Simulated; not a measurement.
# Trial inputs on Fe4C

All trials start from this input:

```yaml
crystal:
  lattice:
    - [3.841547, 0.0, 0.0]
    - [0.0, 3.841547, 0.0]
    - [0.0, 0.0, 3.841547]
  atoms:
    - { symbol: Fe, position: [0.269231, 0.269231, 0.269231], spin: 4.0 }
    - { symbol: Fe, position: [0.730769, 0.269231, 0.730769], spin: 4.0 }
    - { symbol: Fe, position: [0.730769, 0.730769, 0.269231], spin: 4.0 }
    - { symbol: Fe, position: [0.269231, 0.730769, 0.730769], spin: 4.0 }
    - { symbol: C, position: [0.0, 0.0, 0.0] }
basis:
  ecutwfc: 420
kpoints:
  mp_grid: { grid: [4, 4, 4] }
hamiltonian:
  xc: pbe
scf:
  occupations: { method: gaussian, width: 0.1 }
  lower_state_search: "off"
output:
  forces: true
  stress: true
  eigenvalues: true
  populations: true
magnetization:
  spin_polarized: true
```

Command:

```bash
dft run input.yaml --threads 1 --pin off --max-ram 1331MiB --backend cpu --events-out ev --progress --plain --runs-dir out
```

The run converges in 10 SCF iterations on 10 irreducible k-points: pressure -0.51 GPa, largest force 0.205 eV/Å, no gap, cell moment 8.46 μB.

The inputs are trials, many of them unsound on purpose. Their numbers show the effect of the settings and aren't properties of the material. Each trial's input is given as a difference from the reference's; energies are extrapolated to zero smearing where there is one, and pressure is positive in compression.

Trial 1:

```diff
 crystal:
   atoms:
-    - { symbol: Fe, position: [0.269231, 0.269231, 0.269231], spin: 4.0 }
-    - { symbol: Fe, position: [0.730769, 0.269231, 0.730769], spin: 4.0 }
-    - { symbol: Fe, position: [0.730769, 0.730769, 0.269231], spin: 4.0 }
-    - { symbol: Fe, position: [0.269231, 0.730769, 0.730769], spin: 4.0 }
-    - { symbol: C, position: [0.0, 0.0, 0.0] }
+    - { symbol: Fe, position: [0.269231, 0.269231, 0.269231], spin: 2.13 }
+    - { symbol: Fe, position: [0.730769, 0.269231, 0.730769], spin: 2.13 }
+    - { symbol: Fe, position: [0.730769, 0.730769, 0.269231], spin: 2.13 }
+    - { symbol: Fe, position: [0.269231, 0.730769, 0.730769], spin: 2.13 }
+    - { symbol: C, position: [0.0, 0.0, 0.0], spin: -0.14 }
 scf:
-  occupations: { method: gaussian, width: 0.1 }
+  occupations: { method: methfessel_paxton }
```

The run converges in 13 SCF iterations on 10 irreducible k-points: energy 0.01 meV per atom above the reference, pressure -0.44 GPa, largest force 0.202 eV/Å, no gap, cell moment 8.48 μB. It warns that the state wasn't tested for a lower one.

Trial 2:

```diff
 crystal:
   atoms:
-    - { symbol: Fe, position: [0.269231, 0.269231, 0.269231], spin: 4.0 }
-    - { symbol: Fe, position: [0.730769, 0.269231, 0.730769], spin: 4.0 }
-    - { symbol: Fe, position: [0.730769, 0.730769, 0.269231], spin: 4.0 }
-    - { symbol: Fe, position: [0.269231, 0.730769, 0.730769], spin: 4.0 }
-    - { symbol: C, position: [0.0, 0.0, 0.0] }
+    - { symbol: Fe, position: [0.269231, 0.269231, 0.269231], spin: 2.13 }
+    - { symbol: Fe, position: [0.730769, 0.269231, 0.730769], spin: 2.13 }
+    - { symbol: Fe, position: [0.730769, 0.730769, 0.269231], spin: 2.13 }
+    - { symbol: Fe, position: [0.269231, 0.730769, 0.730769], spin: 2.13 }
+    - { symbol: C, position: [0.0, 0.0, 0.0], spin: -0.14 }
 hamiltonian:
-  xc: pbe
+  xc: revpbe
```

The run converges in 14 SCF iterations on 10 irreducible k-points: pressure 3.47 GPa, largest force 0.203 eV/Å, no gap, cell moment 8.57 μB. Forces of revPBE on these PAW sets can be off by 10 %.

Trial 3:

```diff
 crystal:
   atoms:
-    - { symbol: Fe, position: [0.269231, 0.269231, 0.269231], spin: 4.0 }
-    - { symbol: Fe, position: [0.730769, 0.269231, 0.730769], spin: 4.0 }
-    - { symbol: Fe, position: [0.730769, 0.730769, 0.269231], spin: 4.0 }
-    - { symbol: Fe, position: [0.269231, 0.730769, 0.730769], spin: 4.0 }
-    - { symbol: C, position: [0.0, 0.0, 0.0] }
+    - { symbol: Fe, position: [0.269231, 0.269231, 0.269231], spin: 2.13 }
+    - { symbol: Fe, position: [0.730769, 0.269231, 0.730769], spin: 2.13 }
+    - { symbol: Fe, position: [0.730769, 0.730769, 0.269231], spin: 2.13 }
+    - { symbol: Fe, position: [0.269231, 0.730769, 0.730769], spin: 2.13 }
+    - { symbol: C, position: [0.0, 0.0, 0.0], spin: -0.14 }
 basis:
-  ecutwfc: 420
+  ecutwfc: 170
 kpoints:
-  mp_grid: { grid: [4, 4, 4] }
+  mp_grid: { grid: [4, 5, 1] }
 scf:
+  mixing: { beta: 0.19, ndim: 20, preconditioner: none }
+  initial_density: { chi_scale: 0, normalization: atom }
+  max_iter: 71
```

The run converges in 31 SCF iterations on 9 irreducible k-points: energy 35.97 eV per atom above the reference, pressure -3.45 GPa (unreliable at so low a cutoff), largest force 6.573 eV/Å (unreliable too), no gap, cell moment 3.43 μB. It warns that the cutoff lies under the recommended one, 420 eV for these potentials; that the mesh lowers the symmetry.

Trial 4:

```diff
 crystal:
   atoms:
-    - { symbol: Fe, position: [0.269231, 0.269231, 0.269231], spin: 4.0 }
-    - { symbol: Fe, position: [0.730769, 0.269231, 0.730769], spin: 4.0 }
-    - { symbol: Fe, position: [0.730769, 0.730769, 0.269231], spin: 4.0 }
-    - { symbol: Fe, position: [0.269231, 0.730769, 0.730769], spin: 4.0 }
-    - { symbol: C, position: [0.0, 0.0, 0.0] }
+    - { symbol: Fe, position: [0.269231, 0.269231, 0.269231], spin: 2.13 }
+    - { symbol: Fe, position: [0.730769, 0.269231, 0.730769], spin: 2.13 }
+    - { symbol: Fe, position: [0.730769, 0.730769, 0.269231], spin: 2.13 }
+    - { symbol: Fe, position: [0.269231, 0.730769, 0.730769], spin: 2.13 }
+    - { symbol: C, position: [0.0, 0.0, 0.0], spin: -0.14 }
 kpoints:
-  mp_grid: { grid: [4, 4, 4] }
+  mp_grid: { grid: [2, 2, 2] }
 scf:
+  convergence: { dr2_threshold: "1e-4 eV" }
```

The run converges in 17 SCF iterations on 4 irreducible k-points: energy 10.5 meV per atom above the reference, pressure 2.59 GPa, largest force 0.446 eV/Å, no gap, cell moment 9.01 μB. It warns that the SCF threshold is loose for the forces; that the state wasn't tested for a lower one; that the SCF threshold is loose for the stress.

Trial 5:

```diff
 crystal:
   atoms:
-    - { symbol: Fe, position: [0.269231, 0.269231, 0.269231], spin: 4.0 }
-    - { symbol: Fe, position: [0.730769, 0.269231, 0.730769], spin: 4.0 }
-    - { symbol: Fe, position: [0.730769, 0.730769, 0.269231], spin: 4.0 }
-    - { symbol: Fe, position: [0.269231, 0.730769, 0.730769], spin: 4.0 }
-    - { symbol: C, position: [0.0, 0.0, 0.0] }
+    - { symbol: Fe, position: [0.269231, 0.269231, 0.269231], spin: 2.13 }
+    - { symbol: Fe, position: [0.730769, 0.269231, 0.730769], spin: 2.13 }
+    - { symbol: Fe, position: [0.730769, 0.730769, 0.269231], spin: 2.13 }
+    - { symbol: Fe, position: [0.269231, 0.730769, 0.730769], spin: 2.13 }
+    - { symbol: C, position: [0.0, 0.0, 0.0], spin: -0.14 }
 basis:
-  ecutwfc: 420
+  ecutwfc: "26 Ry"
 hamiltonian:
-  xc: pbe
+  xc: blyp
```

The run converges in 21 SCF iterations on 10 irreducible k-points: pressure 6.36 GPa, largest force 0.036 eV/Å, no gap, cell moment 8.13 μB. It warns that the cutoff lies under the recommended one, 420 eV for these potentials. Forces of BLYP on these PAW sets can be off by 10 %.

Trial 6:

```diff
 crystal:
   atoms:
-    - { symbol: Fe, position: [0.269231, 0.269231, 0.269231], spin: 4.0 }
-    - { symbol: Fe, position: [0.730769, 0.269231, 0.730769], spin: 4.0 }
-    - { symbol: Fe, position: [0.730769, 0.730769, 0.269231], spin: 4.0 }
-    - { symbol: Fe, position: [0.269231, 0.730769, 0.730769], spin: 4.0 }
-    - { symbol: C, position: [0.0, 0.0, 0.0] }
+    - { symbol: Fe, position: [0.269231, 0.269231, 0.269231], spin: 2.13 }
+    - { symbol: Fe, position: [0.730769, 0.269231, 0.730769], spin: 2.13 }
+    - { symbol: Fe, position: [0.730769, 0.730769, 0.269231], spin: 2.13 }
+    - { symbol: Fe, position: [0.269231, 0.730769, 0.730769], spin: 2.13 }
+    - { symbol: C, position: [0.0, 0.0, 0.0], spin: -0.14 }
 basis:
-  ecutwfc: 420
+  ecutwfc: 160
 hamiltonian:
+  dispersion: d4
 scf:
+  mixing: { ndim: 1 }
+  initial_density: { chi_scale: 0, normalization: atom }
+  max_iter: 81
```

The run converges in 57 SCF iterations on 10 irreducible k-points: pressure -50.14 GPa (unreliable at so low a cutoff), largest force 10.251 eV/Å (unreliable too), no gap, cell moment 0.00 μB. It warns that the cutoff lies under the recommended one, 420 eV for these potentials; that the starting moments were lost.

Wall time of the runs with 5 atoms in the input: PBE single point (4 runs), 6.2 to 14 s each; BLYP single point, 15 s; revPBE single point, 16 s; PBE+D4 single point, 21 s. They ran on one thread (processor not recorded). This isn't a like-for-like benchmark. The program was a development build.
